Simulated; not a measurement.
Theory: DFT PBE, scalar-relativistic, plane waves, PAW. Settings: cutoff 420 eV, Γ-centred meshes spaced at most about 0.3 Å⁻¹, and about 0.25 Å⁻¹ or finer for metals (2π included), Gaussian smearing. No spin polarisation.

These are static total energies at zero pressure.

Two relaxed structures of Pd4S:

A. Space group P6/mmm (No. 191), hexagonal, a = 4.408 Å, c = 7.059 Å. Around Pd on a site of symmetry 6mm lie 1 S at 2.18 Å, 1 Pd at 2.71 Å and 6 Pd at 3.35 Å; Pd on a site of symmetry -6m2 is surrounded by 3 S at 2.55 Å, 3 Pd at 2.55 Å and 6 Pd at 3.35 Å; around S lie 2 Pd at 2.18 Å and 6 Pd at 2.55 Å.

B. Space group P6mm (No. 183), hexagonal, a = 5.152 Å, c = 4.487 Å. Pd on a site of symmetry 6mm is surrounded by 2 S at 2.21–2.28 Å and 6 Pd at 2.97 Å; Pd on a site of symmetry 2mm is surrounded by 4 Pd at 2.58 Å, 2 S at 2.68 Å and 2 Pd at 2.97 Å; S has 2 Pd at 2.21–2.28 Å and 6 Pd at 2.68 Å.

Task: Which is lower in energy, and by how much?

Result: B is lower, by 0.33 eV/atom. A has space group P6/mmm (No. 191), 23.8 Å³/atom and no gap on its mesh; B has space group P6mm (No. 183), 20.6 Å³/atom and no gap. The denser one is the lower, and pressure would at first widen the difference. Even the lower one lies +0.31 eV/atom against the reference forms of the elements (uncorrected), so neither is stable at this level. Both come from invented guesses. The lowest form computed isn't among them: it has space group P-42_1c (No. 114), 15.2 Å³/atom, is reached from a Materials Project cell and lies 0.49 eV/atom below the best shown.

Cells relaxed within their symmetry can be saddle points. Some candidate types were left out of the draw beforehand, so a known form may be missing.
